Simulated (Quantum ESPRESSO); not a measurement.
# TlF (P1) in Quantum ESPRESSO: real-space fields with revPBE+rVV10

Aim: the real-space fields of TlF with revPBE+rVV10.

Everything below comes from runs of Quantum ESPRESSO 7.5. Logs are shortened: lines on timing, memory, paths and dates and some standing lists are left out, and cuts for length are marked.

## Step 1: The crystal as given

The typed cell holds 2 atoms: a = 4.057 Å, b = 4.057 Å, c = 4.057 Å, α = 124.61°, β = 124.61°, γ = 82.18°.

## Step 2: Real-space fields, revPBE+rVV10

pw.in reads:

```
&CONTROL
  calculation = 'scf'
  prefix = 'pwscf'
  outdir = './tmp'
  pseudo_dir = './pseudo'
  tprnfor = .true.
  tstress = .true.
  disk_io = 'low'
/
&SYSTEM
  ibrav = 0
  nat = 2
  ntyp = 2
  ecutwfc = 70
  nbnd = 16
  input_dft = 'sla+pw+revx+pbc+vv10'
  occupations = 'smearing'
  smearing = 'fd'
  degauss = 0.00999582
/
&ELECTRONS
  conv_thr = 4d-10
  electron_maxstep = 120
  mixing_beta = 0.5
/
ATOMIC_SPECIES
Tl   204.3800 Tl_ONCV_PBE-1.2.upf
F     18.9984 F_ONCV_PBE-1.2.upf
CELL_PARAMETERS bohr
  -3.5630786080    3.5630786080    5.7778376260
   3.5630786080   -3.5630786080    5.7778376260
   3.5630786080    3.5630786080   -5.7778376260
ATOMIC_POSITIONS bohr
Tl     0.1000062456    0.7014860536   -0.0098530043
F      3.4630723624    2.8615925544    0.0098530043
K_POINTS automatic
8 8 10 0 0 0
```

pp_density.in reads:

```
&INPUTPP
  prefix = 'pwscf'
  outdir = './tmp'
  filplot = 'density.dat'
  plot_num = 0
/
&PLOT
  nfile = 1
  filepp(1) = 'density.dat'
  iflag = 3
  output_format = 6
  fileout = 'density.cube'
/
```

pp_potential.in reads:

```
&INPUTPP
  prefix = 'pwscf'
  outdir = './tmp'
  filplot = 'potential.dat'
  plot_num = 11
/
&PLOT
  nfile = 1
  filepp(1) = 'potential.dat'
  iflag = 3
  output_format = 6
  fileout = 'potential.cube'
/
```

pp_elf.in reads:

```
&INPUTPP
  prefix = 'pwscf'
  outdir = './tmp'
  filplot = 'elf.dat'
  plot_num = 8
/
&PLOT
  nfile = 1
  filepp(1) = 'elf.dat'
  iflag = 3
  output_format = 6
  fileout = 'elf.cube'
/
```

pp_potential_ks.in reads:

```
&INPUTPP
  prefix = 'pwscf'
  outdir = './tmp'
  filplot = 'potential_ks.dat'
  plot_num = 1
/
&PLOT
  nfile = 1
  filepp(1) = 'potential_ks.dat'
  iflag = 3
  output_format = 6
  fileout = 'potential_ks.cube'
/
```

Potentials or basis: SG15 PBE 1.2.

On the command line:

```
$ OMP_NUM_THREADS=1 pw.x -in pw.in > pw.out
$ OMP_NUM_THREADS=1 pp.x -in pp_density.in > pp_density.out
$ OMP_NUM_THREADS=1 pp.x -in pp_potential.in > pp_potential.out
$ OMP_NUM_THREADS=1 pp.x -in pp_elf.in > pp_elf.out
$ OMP_NUM_THREADS=1 pp.x -in pp_potential_ks.in > pp_potential_ks.out
```

pw.out:

```text
This program is part of the open-source Quantum ESPRESSO suite
     for quantum simulation of materials; please cite
         "P. Giannozzi et al., J. Phys.:Condens. Matter 21 395502 (2009);
         "P. Giannozzi et al., J. Phys.:Condens. Matter 29 465901 (2017);
         "P. Giannozzi et al., J. Chem. Phys. 152 154105 (2020);
     in publications or presentations arising from this work. More details at

     IMPORTANT: XC functional enforced from input :
     Exchange-correlation= SLA+PW+REVX+PBC+VV10
                           (   1   4   4   4  26   0   0)
     Any further DFT definition will be discarded
     Please, verify this is what you really want

     G-vector sticks info
     --------------------
     sticks:   dense  smooth     PW     G-vecs:    dense   smooth      PW
     Sum        1293    1293    427                23175    23175    4521

     Using Slab Decomposition

     bravais-lattice index     =            0
     lattice parameter (alat)  =       7.6665  a.u.
     unit-cell volume          =     293.4108 (a.u.)^3
     number of atoms/cell      =            2
     number of atomic types    =            2
     number of electrons       =        20.00
     number of Kohn-Sham states=           16
     kinetic-energy cutoff     =      70.0000  Ry
     charge density cutoff     =     280.0000  Ry
     scf convergence threshold =      4.0E-10
     mixing beta               =       0.5000
     number of iterations used =            8  plain     mixing
     Exchange-correlation= SLA+PW+REVX+PBC+VV10
                           (   1   4   4   4  26   0   0)

     celldm(1)=   7.666451  celldm(2)=   0.000000  celldm(3)=   0.000000
     celldm(4)=   0.000000  celldm(5)=   0.000000  celldm(6)=   0.000000

     crystal axes: (cart. coord. in units of alat)
               a(1) = (  -0.464762   0.464762   0.753652 )
               a(2) = (   0.464762  -0.464762   0.753652 )
               a(3) = (   0.464762   0.464762  -0.753652 )

     reciprocal axes: (cart. coord. in units 2 pi/alat)
               b(1) = ( -0.000000  1.075818  0.663436 )
               b(2) = (  1.075818 -0.000000  0.663436 )
               b(3) = (  1.075818  1.075818  0.000000 )

     PseudoPot. # 1 for Tl read from file:
     Tl_ONCV_PBE-1.2.upf
     Pseudo is Norm-conserving, Zval = 13.0
     Generated using ONCVPSP code by D. R. Hamann
     Using radial grid of  602 points,  8 beta functions with:
                l(1) =   0
                l(2) =   0
                l(3) =   1
                l(4) =   1
                l(5) =   2
                l(6) =   2
                l(7) =   3
                l(8) =   3

     PseudoPot. # 2 for F  read from file:
     F_ONCV_PBE-1.2.upf
     Pseudo is Norm-conserving, Zval =  7.0
     Generated using ONCVPSP code by D. R. Hamann
     Using radial grid of  602 points,  4 beta functions with:
                l(1) =   0
                l(2) =   0
                l(3) =   1
                l(4) =   1

     atomic species   valence    mass     pseudopotential
     Tl               13.00   204.38000     Tl( 1.00)
     F                 7.00    18.99840     F ( 1.00)

     No symmetry found

   Cartesian axes

     site n.     atom                  positions (alat units)
         1        Tl     tau(   1) = (   0.0130447   0.0915008  -0.0012852  )
         2        F      tau(   2) = (   0.4517178   0.3732617   0.0012852  )

     number of k points=  1072  Fermi-Dirac smearing, width (Ry)=  0.0100

     Number of k-points >= 100: set verbosity='high' to print them.

     Dense  grid:    23175 G-vectors     FFT dimensions: (  45,  45,  45)

     Initial potential from superposition of free atoms

     starting charge      19.8879, renormalised to      20.0000

Carrying out rVV10 run using the following parameters:
Nqs =      20    Nr_points =    1024   r_max =   100.000
b_value =  6.30000    beta =  0.00901
     q_mesh =  0.00010000  0.00030000  0.00058939  0.00100810
               0.00161396  0.00249058  0.00375900  0.00559430
               0.00824984  0.01209221  0.01765183  0.02569619
               0.03733578  0.05417739  0.07854596  0.11380545
               0.16482331  0.23864234  0.34545298  0.50000000

Gradients computed in Reciprocal space

     Starting wfcs are random

     Self-consistent Calculation

     iteration #  1     ecut=    70.00 Ry     beta= 0.50
     Davidson diagonalization with overlap
     ethr =  1.00E-02,  avg # of iterations =  8.8

     Threshold (ethr) on eigenvalues was too large:
     Diagonalizing with lowered threshold

     Davidson diagonalization with overlap
     ethr =  9.91E-04,  avg # of iterations =  1.4

     total energy              =    -143.62524918 Ry
     estimated scf accuracy    <       0.20910903 Ry

     iteration #  2     ecut=    70.00 Ry     beta= 0.50
     Davidson diagonalization with overlap
     ethr =  1.05E-03,  avg # of iterations =  2.0

     total energy              =    -143.68156787 Ry
     estimated scf accuracy    <       0.05629521 Ry

     iteration #  3     ecut=    70.00 Ry     beta= 0.50
     Davidson diagonalization with overlap
     ethr =  2.81E-04,  avg # of iterations =  2.3

     total energy              =    -143.69249596 Ry
     estimated scf accuracy    <       0.00266991 Ry

     iteration #  4     ecut=    70.00 Ry     beta= 0.50
     Davidson diagonalization with overlap
     ethr =  1.33E-05,  avg # of iterations =  4.5

     total energy              =    -143.69285901 Ry
     estimated scf accuracy    <       0.00026483 Ry

     iteration #  5     ecut=    70.00 Ry     beta= 0.50
     Davidson diagonalization with overlap
     ethr =  1.32E-06,  avg # of iterations =  2.7

     total energy              =    -143.69287783 Ry
     estimated scf accuracy    <       0.00002211 Ry

     iteration #  6     ecut=    70.00 Ry     beta= 0.50
     Davidson diagonalization with overlap
     ethr =  1.11E-07,  avg # of iterations =  2.0

     total energy              =    -143.69288368 Ry
     estimated scf accuracy    <       0.00000180 Ry

     iteration #  7     ecut=    70.00 Ry     beta= 0.50
     Davidson diagonalization with overlap
     ethr =  9.01E-09,  avg # of iterations =  2.0

     total energy              =    -143.69288402 Ry
     estimated scf accuracy    <       0.00000007 Ry

     iteration #  8     ecut=    70.00 Ry     beta= 0.50
     Davidson diagonalization with overlap
     ethr =  3.67E-10,  avg # of iterations =  2.0

     total energy              =    -143.69288404 Ry
     estimated scf accuracy    <          9.0E-09 Ry

     iteration #  9     ecut=    70.00 Ry     beta= 0.50
     Davidson diagonalization with overlap
     ethr =  4.48E-11,  avg # of iterations =  2.0

     total energy              =    -143.69288404 Ry
     estimated scf accuracy    <          2.1E-09 Ry

     iteration # 10     ecut=    70.00 Ry     beta= 0.50
     Davidson diagonalization with overlap
     ethr =  1.06E-11,  avg # of iterations =  2.0

     total energy              =    -143.69288404 Ry
     estimated scf accuracy    <          5.0E-10 Ry

     iteration # 11     ecut=    70.00 Ry     beta= 0.50
     Davidson diagonalization with overlap
     ethr =  2.49E-12,  avg # of iterations =  1.7

     End of self-consistent calculation

     Number of k-points >= 100: set verbosity='high' to print the bands.

     the Fermi energy is     7.7307 ev

!    total energy              =    -143.69288404 Ry
     estimated scf accuracy    <          5.1E-12 Ry
     smearing contrib. (-TS)   =      -0.00000541 Ry
     internal energy E=F+TS    =    -143.69287863 Ry

     The total energy is F=E-TS. E is the sum of the following terms:
     one-electron contribution =     -50.03558463 Ry
     hartree contribution      =      38.06447922 Ry
     xc contribution           =     -22.17843994 Ry
     ewald contribution        =    -109.54333328 Ry

     convergence has been achieved in  11 iterations

     Forces acting on atoms (cartesian axes, Ry/au):

     atom    1 type  1   force =    -0.04451769   -0.08993349   -0.00061628
     atom    2 type  2   force =     0.04451769    0.08993349    0.00061628

     Total force =     0.141917     Total SCF correction =     0.000001

     Computing stress (Cartesian axis) and pressure

          total   stress  (Ry/bohr**3)                   (kbar)     P=      125.42
   0.00168902   0.00033437   0.00000281          248.46       49.19        0.41
   0.00033437   0.00084303   0.00000637           49.19      124.01        0.94
   0.00000281   0.00000637   0.00002569            0.41        0.94        3.78

=------------------------------------------------------------------------------=
   JOB DONE.
=------------------------------------------------------------------------------=
```

Run time: 9.7 min. Hardware: 1 thread of AMD EPYC 9R45 (Zen 5), shared host; peak memory 0.87 GiB.

What came out:

| Quantity | Value |
| --- | --- |
| Free energy | -1955.0413 eV |
| Largest force | 2.580 eV/Å |
| Band gap on the k mesh | 1.90 eV, indirect (least direct gap 2.17 eV) |

Forces in eV/Å, atoms in the order of the input:
```
Tl  -1.145 -2.312 -0.016
F    1.145  2.312  0.016
```

Caveat: the potentials were made for another functional, which shifts forces and pressure; rVV10's parameter b was fitted to another functional; the cutoff is too short for stress, so the log's stress isn't used; spin-orbit coupling is left out, which as a rule narrows the gap of such compounds by several tenths of an eV.
